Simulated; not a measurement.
# ZrB (Fm-3m): reference runs

Reference runs on ZrB: the cell as given and a disturbed copy.

Everything below comes from runs of the program. Logs are shortened: lines on timing, memory, paths and dates and some standing lists are left out, and cuts for length are marked.

## (1) The crystal as given

The structure is cubic, space group Fm-3m (No. 225). Conventional cell: a = 4.650 Å, b = 4.650 Å, c = 4.650 Å, α = 90.00°, β = 90.00°, γ = 90.00°. Around Zr (site symmetry m-3m) lie 6 B at 2.33 Å. Around B (site symmetry m-3m) lie 6 Zr at 2.33 Å.

## (2) Single point, PBE

input.yaml reads:

```yaml
crystal:
  lattice:
    - [0.0, 2.325, 2.325]
    - [2.325, 0.0, 2.325]
    - [2.325, 2.325, 0.0]
  atoms:
    - { symbol: Zr, position: [0.0, 0.0, 0.0] }
    - { symbol: B, position: [0.5, 0.5, 0.5] }
kpoints:
  mp_grid: { grid: [10, 10, 10] }
scf:
  occupations: { method: fermi_dirac, width: 0.05 }
hamiltonian:
  xc: pbe
  pseudopotentials: { kind: all_electron, lapw: { basis_error: 0.001 } }
output:
  forces: true
  stress: true
  eigenvalues: true
  populations: true
```

Potentials or basis: all-electron LAPW, scalar-relativistic.

The run is started by

```bash
dft run input.yaml --threads 1 --pin off --max-ram 3072MiB --backend cpu --events-out ev --progress --plain --runs-dir out
```

Log:

```text
Warning: RAYON_NUM_THREADS=1 ignored (pool sized by the plan → 1); use --threads N
Zr: projections on atomic orbitals take those of the free atom 1s2 2s2 2p6 3s2 3p6 3d10 4s2 4p6 4d2 5s2, of charge +0.00 (hamiltonian.pseudopotentials.projection_atoms)
B: projections on atomic orbitals take those of the free atom 1s2 2s2 2p1, of charge +0.00 (hamiltonian.pseudopotentials.projection_atoms)
LAPW: plane waves up to 8.025 Å⁻¹, error target 1.0e-3 eV per atom; small_component_spin mean_spin; B in spheres of 0.980 Å, 5 of its electrons in bands, Dirac shells []; Zr in spheres of 1.345 Å, 30 of its electrons in bands, Dirac shells [] (how accurate: hamiltonian.pseudopotentials.lapw.basis_error, Limitations)
Engine: dft, x86_64-unknown-linux-gnu
Pseudopotentials: kind: all_electron
Pseudopotential: Zr, LAPW, valence charge 30, lapw/all_electron/scalar/gaussian/Zr, Koelling and Harmon's equation, gaussian nucleus
Pseudopotential: B, LAPW, valence charge 5, lapw/all_electron/scalar/gaussian/B, Koelling and Harmon's equation, gaussian nucleus
Functional definition: PBE
  parameter kappa = 0.804
  parameter beta = 0.06672455060314922
  exchange = pbe_x(kappa = kappa, mu = beta*pi^2/3)
  correlation = pbe_c(beta = beta)
Crystal: 2 atoms, lattice volume = 25.136 Å³
Basis set: ecut = 245.39449776822983 eV, 229 PW (Γ), exchange–correlation at level 2
Bands: 22, of which v1, the nominal top of the filled ones, is band 18 counted from 1 (17 counted from 0)
Symmetry: 48 space group operations
Space group: Fm-3m (ITA 225), of the structure as read, at distance tolerance 2.9e-5 Å
k-points: 47 of 1000
Non-local potential: Zr, projectors of the file, none
Non-local potential: B, projectors of the file, none
Initial density: superposition of atomic densities (chi_scale 0.1, normalization cell, long waves kept (reshape's long-wave potential 0.00 eV rms))
Initial wavefunctions: plane waves of lowest kinetic energy (no species holds an atomic orbital)
Functional: x = pbe(κ = 0.804, μ = 0.2195149727645171), c = pbe(β = 0.06672455060314922)
iter 1 solved again at ethr=5.48e-3 eV; its pass at ethr=1.00e-1 eV (dr2=1.92e0 eV) is discarded
SCF iter   1: F=—  HF=-98604.422905 eV  |F-HF|=—  |Δ(HF+E_count)|=         —  Δρ=7.32e-2  dr2=1.92e0  ethr=5.48e-3  ⟨swp⟩=2.0  Hψ=6661  notcnv=0
preconditioner: auto → Kerker (q_TF=auto, 2.883 Å⁻¹)  [metal: Δε(μ)=0.047 eV  Ē_g=18.197 eV  σ=0.050 eV  W_gap=0.22  n_scr=14 (ndim 8)  ℏωp=26.7 eV  f_vac=0.000  D(μ)=1.13/eV (n_scr^D=14)]
SCF iter   2: F=—  HF=-98603.720431 eV  |F-HF|=—  |Δ(HF+E_count)|=   7.02e-1  Δρ=2.76e-2  dr2=2.81e-1  ethr=5.48e-3  ⟨swp⟩=2.8  Hψ=2887  notcnv=0
SCF iter   3: F=—  HF=-98603.676116 eV  |F-HF|=—  |Δ(HF+E_count)|=   4.43e-2  Δρ=1.43e-2  dr2=7.62e-2  ethr=8.04e-4  ⟨swp⟩=2.0  Hψ=3175  notcnv=0
iter 4 solved again at ethr=2.05e-6 eV; its pass at ethr=2.18e-4 eV (dr2=7.19e-4 eV) is discarded
SCF iter   4: F=—  HF=-98603.672635 eV  |F-HF|=—  |Δ(HF+E_count)|=         —  Δρ=1.93e-3  dr2=7.22e-4  ethr=2.05e-6  ⟨swp⟩=2.1  Hψ=5239  notcnv=0
the basis was enlarged: its passes take 142.0 KiB over the memory plan, 1 of 1 planned eigensolver slots
SCF iter   5: F=—  HF=-98603.671732 eV  |F-HF|=—  |Δ(HF+E_count)|=   9.02e-4  Δρ=1.06e-3  dr2=2.77e-4  ethr=2.05e-6  ⟨swp⟩=2.0  Hψ=2981  notcnv=0
SCF iter   6: F=—  HF=-98603.671727 eV  |F-HF|=—  |Δ(HF+E_count)|=   5.18e-6  Δρ=3.75e-4  dr2=4.82e-5  ethr=7.92e-7  ⟨swp⟩=2.0  Hψ=2981  notcnv=0
SCF iter   7: F=—  HF=-98603.671722 eV  |F-HF|=—  |Δ(HF+E_count)|=   5.35e-6  Δρ=5.73e-5  dr2=8.02e-7  ethr=1.38e-7  ⟨swp⟩=2.0  Hψ=2981  notcnv=0
SCF iter   8: F=—  HF=-98603.671722 eV  |F-HF|=—  |Δ(HF+E_count)|=   4.26e-8  Δρ=1.93e-5  dr2=1.06e-7  ethr=2.29e-9  ⟨swp⟩=2.0  Hψ=2982  notcnv=0
SCF iter   9: F=-98603.671722 eV  HF=-98603.671722 eV  |F-HF|=6.84e-10  |Δ(HF+E_count)|=   2.01e-8  Δρ=2.81e-6  dr2=1.16e-9  ethr=3.02e-10  ⟨swp⟩=2.9  Hψ=3086  notcnv=0
SCF 1 converged in 9 iterations: F = -98603.671722 eV  dr2 = 1.16e-9
SCF converged after 9 iterations
Free energy (F): -98603.671722 eV
Harris-Foulkes:  -98603.671722 eV  (|F-HF|=6.84e-10)
Internal energy: -98603.663037 eV  (E = F + TS)
E sigma→0 (E₀):  -98603.667379 eV
Entropy (-TS):   -0.008685 eV (-4.342 meV/atom)
Fermi energy:    16.279801 eV
--- Per-component energies (eV) ---
  E_band       = -4345.508771
  E_kinetic    = 101838.912546
  E_xc         = -3225.067453
  E_electrostatic = -197217.508130  (all electrons and nuclei)
  E_smearing   = -0.008685  (= −TS)
  E_closure    = 0.000000  (closes the sum)
  E_atoms      = -98589.298602  (free atoms, spherical and without spin; not in F)
  Σ components = -98603.671722   (vs F -98603.671722, Δ=0.00e0)
  Basis errors (estimates in eV, not in F): energy 3.9e-4 per atom: plane waves 3.5e-4 (1.9e-4 summed), levels above the bands 2.8e-36, relativity 3.0e-8, radial functions 4.1e-5, core shells 5.4e-13; eigenvalues (radial functions only) 3.9e-6; not estimated: angular momenta, meshes, grids; target (lapw.basis_error) 1.0e-3; muffin-tin radii B 0.980 Å, Zr 1.345 Å
--- Forces (eV/Å), atoms counted from 1 ---
  atom   1  Zr    -0.00000000    -0.00000000     0.00000000
  atom   2  B      0.00000000     0.00000000    -0.00000000
  max |Σ_I F_I| component: 9.86e-32 eV/Å
--- Stress (GPa, compression-positive) ---
       34.653009      -0.000000       0.000000
       -0.000000      34.653009       0.000000
        0.000000       0.000000      34.653009
  P = ⅓ Tr σ = 34.6530 GPa (346.530 kbar)
--- Band table (eV; the first three rows and the last of 47) ---
  k-point 0: bands = ["-380.0777", "-292.9595", "-292.9595", "-292.9595", "-155.2134", "-150.1216", "-150.1216", "-150.1216", "-150.1089", "-150.1089", "-30.4754", "-8.2227", "-8.2227", "-8.2227", "7.9574", "18.2124", "18.2124", "18.2124", "19.9892", "19.9892", "20.0960", "20.0960"]
  k-point 1: bands = ["-380.0777", "-292.9595", "-292.9595", "-292.9595", "-155.2134", "-150.1216", "-150.1216", "-150.1216", "-150.1089", "-150.1089", "-30.4641", "-8.3210", "-8.2318", "-8.2318", "8.2298", "17.4417", "17.9079", "17.9079", "18.8846", "18.8846", "20.4715", "22.0426"]
  k-point 2: bands = ["-380.0777", "-292.9595", "-292.9595", "-292.9595", "-155.2134", "-150.1216", "-150.1216", "-150.1216", "-150.1089", "-150.1089", "-30.4342", "-8.5705", "-8.2554", "-8.2554", "8.9792", "16.0915", "16.6909", "16.6909", "19.4003", "19.4003", "20.9463", "24.2936"]
  k-point 46: bands = ["-380.0777", "-292.9595", "-292.9595", "-292.9595", "-155.2134", "-150.1216", "-150.1216", "-150.1216", "-150.1089", "-150.1089", "-30.3142", "-8.9044", "-8.7417", "-8.5653", "10.6560", "15.2047", "15.4726", "15.5942", "20.7139", "22.1897", "23.2359", "24.4444"]
--- Löwdin populations: 2 sites ---
  site symbol       q [e]
     0     Zr     39.4182
     1      B      5.5602
  spilling = 0.000481 (of n_electrons = 45.000000)
```

It took 7.7 s on 1 thread of AMD EPYC 7R13 (Zen 3), shared host; peak memory 0.31 GiB.

What came out:

- Free energy: -98603.6717 eV
- Pressure: 34.7 GPa
- Band gap on the k mesh: none (metal or under the smearing width)
- Loewdin charges: Zr +0.58; B -0.56 e

Levels at points of the mesh, in eV from the Fermi level:
```tsv
k point	band 16	band 17	band 18	band 19	band 20	band 21
(0.00, 0.00, 0.00)	1.93	1.93	1.93	3.71	3.71	3.82
(0.00, 0.00, -0.50)	-3.61	-1.41	-1.41	5.78	5.78	7.38
(0.00, -0.50, -0.50)	-1.11	-0.29	2.55	2.55	5.48	6.95
```

Caveat: the pressure on the cell as given is tens of GPa.

## (3) Equation of state, PBE

Potentials or basis: all-electron LAPW, scalar-relativistic.

This step only gathers the single runs of the series.

What came out:

| Item | Value |
| --- | --- |
| Equilibrium volume | outside the volumes run |

Energy against volume, from the lowest point:
```tsv
volume (Å³/atom)	energy (meV/atom)
11.814	333.09
12.065	253.91
12.317	185.26
12.568	126.32
12.819	76.28
13.071	34.39
13.322	0.00
```

## (4) Single point, PBE (atoms moved at random, drawn with an rms of 0.05 Å)

input.yaml: that of step 2 with these lines changed.

```diff
@@ -6,4 +6,4 @@
   atoms:
-    - { symbol: Zr, position: [0.0, 0.0, 0.0] }
-    - { symbol: B, position: [0.5, 0.5, 0.5] }
+    - { symbol: Zr, position: [-0.001592, 0.009886, 0.00417] }
+    - { symbol: B, position: [0.502429, 0.491319, 0.515216] }
 kpoints:
```

Potentials or basis: all-electron LAPW, scalar-relativistic.

The run is started by

```bash
dft run input.yaml --threads 1 --pin off --max-ram 3072MiB --backend cpu --events-out ev --progress --plain --runs-dir out
```

Log:

```text
Warning: RAYON_NUM_THREADS=1 ignored (pool sized by the plan → 1); use --threads N
Zr: projections on atomic orbitals take those of the free atom 1s2 2s2 2p6 3s2 3p6 3d10 4s2 4p6 4d2 5s2, of charge +0.00 (hamiltonian.pseudopotentials.projection_atoms)
B: projections on atomic orbitals take those of the free atom 1s2 2s2 2p1, of charge +0.00 (hamiltonian.pseudopotentials.projection_atoms)
LAPW: plane waves up to 8.126 Å⁻¹, error target 1.0e-3 eV per atom; small_component_spin mean_spin; B in spheres of 0.965 Å, 5 of its electrons in bands, Dirac shells []; Zr in spheres of 1.325 Å, 30 of its electrons in bands, Dirac shells [] (how accurate: hamiltonian.pseudopotentials.lapw.basis_error, Limitations)
Engine: dft, x86_64-unknown-linux-gnu
Pseudopotentials: kind: all_electron
Pseudopotential: Zr, LAPW, valence charge 30, lapw/all_electron/scalar/gaussian/Zr, Koelling and Harmon's equation, gaussian nucleus
Pseudopotential: B, LAPW, valence charge 5, lapw/all_electron/scalar/gaussian/B, Koelling and Harmon's equation, gaussian nucleus
Functional definition: PBE
  parameter kappa = 0.804
  parameter beta = 0.06672455060314922
  exchange = pbe_x(kappa = kappa, mu = beta*pi^2/3)
  correlation = pbe_c(beta = beta)
Crystal: 2 atoms, lattice volume = 25.136 Å³
Basis set: ecut = 251.5817314004014 eV, 259 PW (Γ), exchange–correlation at level 2
Bands: 22, of which v1, the nominal top of the filled ones, is band 18 counted from 1 (17 counted from 0)
Symmetry: 1 space group operations
Space group: P1 (ITA 1), of the structure as read, at distance tolerance 2.9e-5 Å
k-points: 504 of 1000 (time reversal used)
Non-local potential: Zr, projectors of the file, none
[... 30 lines left out ...]
  E_smearing   = -0.008196  (= −TS)
  E_closure    = 0.000000  (closes the sum)
  E_atoms      = -98589.298602  (free atoms, spherical and without spin; not in F)
  Σ components = -98603.658754   (vs F -98603.658754, Δ=0.00e0)
  Basis errors (estimates in eV, not in F): energy 4.0e-4 per atom: plane waves 3.6e-4 (2.0e-4 summed), levels above the bands 7.6e-39, relativity 2.8e-8, radial functions 3.7e-5, core shells 1.7e-12; eigenvalues (radial functions only) 2.8e-6; not estimated: angular momenta, meshes, grids; target (lapw.basis_error) 1.0e-3; muffin-tin radii B 0.965 Å, Zr 1.325 Å
--- Forces (eV/Å), atoms counted from 1 ---
  atom   1  Zr    -0.16931336     0.34015328    -0.32830982
  atom   2  B      0.16931054    -0.34014735     0.32830402
  max |Σ_I F_I| component: 5.93e-6 eV/Å
--- Stress (GPa, compression-positive) ---
       34.643751       0.070800      -0.068412
        0.070800      34.896054       0.136097
       -0.068412       0.136097      34.873536
  P = ⅓ Tr σ = 34.8044 GPa (348.044 kbar)
--- Band table (eV; the first three rows and the last of 504) ---
  k-point 0: bands = ["-380.0776", "-292.9595", "-292.9595", "-292.9593", "-155.2095", "-150.1215", "-150.1214", "-150.1214", "-150.1088", "-150.1087", "-30.4764", "-8.2251", "-8.2244", "-8.2231", "7.9602", "18.1543", "18.1810", "18.2051", "19.7028", "19.8125", "20.1672", "20.3178"]
  k-point 1: bands = ["-380.0776", "-292.9595", "-292.9595", "-292.9593", "-155.2095", "-150.1215", "-150.1214", "-150.1214", "-150.1088", "-150.1087", "-30.4650", "-8.3225", "-8.2341", "-8.2324", "8.2326", "17.3923", "17.8955", "17.8991", "18.8645", "18.9177", "20.4617", "22.0830"]
  k-point 2: bands = ["-380.0776", "-292.9595", "-292.9595", "-292.9593", "-155.2095", "-150.1215", "-150.1214", "-150.1214", "-150.1088", "-150.1087", "-30.4351", "-8.5721", "-8.2579", "-8.2561", "8.9819", "16.0612", "16.6850", "16.7105", "19.3899", "19.4015", "20.9389", "24.3173"]
  k-point 503: bands = ["-380.0776", "-292.9595", "-292.9595", "-292.9593", "-155.2095", "-150.1215", "-150.1214", "-150.1214", "-150.1088", "-150.1087", "-30.3557", "-9.1802", "-8.3184", "-8.3177", "12.0963", "12.6724", "14.8760", "14.8848", "22.0558", "22.0573", "23.6560", "24.5129"]
--- Löwdin populations: 2 sites ---
  site symbol       q [e]
     0     Zr     39.4181
     1      B      5.5603
  spilling = 0.000481 (of n_electrons = 45.000000)
```

populations.tsv:

```text
# site	symbol	l	j	q
# orbitals = lowdin
# n_electrons = 45.000000
# spilling = 0.000481
# projection_atom_Zr: 1s2 2s2 2p6 3s2 3p6 3d10 4s2 4p6 4d2 5s2
# projection_atom_B: 1s2 2s2 2p1
0	Zr	0_1S	-	1.999994
0	Zr	0_2S	-	1.999709
0	Zr	0_3S	-	1.994700
0	Zr	0_4S	-	1.902659
0	Zr	0_5S	-	0.438127
0	Zr	1_2P	-	5.999999
0	Zr	1_3P	-	5.999761
0	Zr	1_4P	-	5.948425
0	Zr	2_3D	-	9.999915
0	Zr	2_4D	-	3.134807
1	B	0_1S	-	1.989205
1	B	0_2S	-	1.106257
1	B	1_2P	-	2.464809
```

Run time: 1.8 min. Hardware: 1 thread of AMD EPYC 7R13 (Zen 3), shared host; peak memory 0.79 GiB.

What came out:

```yaml
Free_energy: -98603.6588 eV
Pressure: 34.8 GPa
Largest_force: 0.502 eV/Å
Band_gap_on_the_k_mesh: none (metal or under the smearing width)
Loewdin_charges: Zr +0.58; B -0.56 e
```

Forces on the atoms (eV/Å):
```
Zr  -0.169  0.340 -0.328
B    0.169 -0.340  0.328
```

Stress tensor (GPa, compression positive):
```
34.64  0.07 -0.07
 0.07 34.90  0.14
-0.07  0.14 34.87
```

## (5) Summary

```csv
task,cell,cutoff (eV),basis error allowed,gap on the mesh (eV),pressure (GPa)
single point,as given,245,0.001 eV/atom,none,34.7
equation of state,as given,-,0.0005 eV/atom,-,-
single point,"atoms moved at random, drawn with an rms of 0.05 Å",252,0.001 eV/atom,none,34.8
```

Alike in all rows: level PBE; potentials or basis all-electron LAPW, scalar-relativistic; no spin polarisation; k mesh 10 × 10 × 10; smearing fermi-dirac 0.05 eV.

Caveats: the pressure on the cell as given is tens of GPa (some runs).

Compare energies only between runs with the same functional and basis.
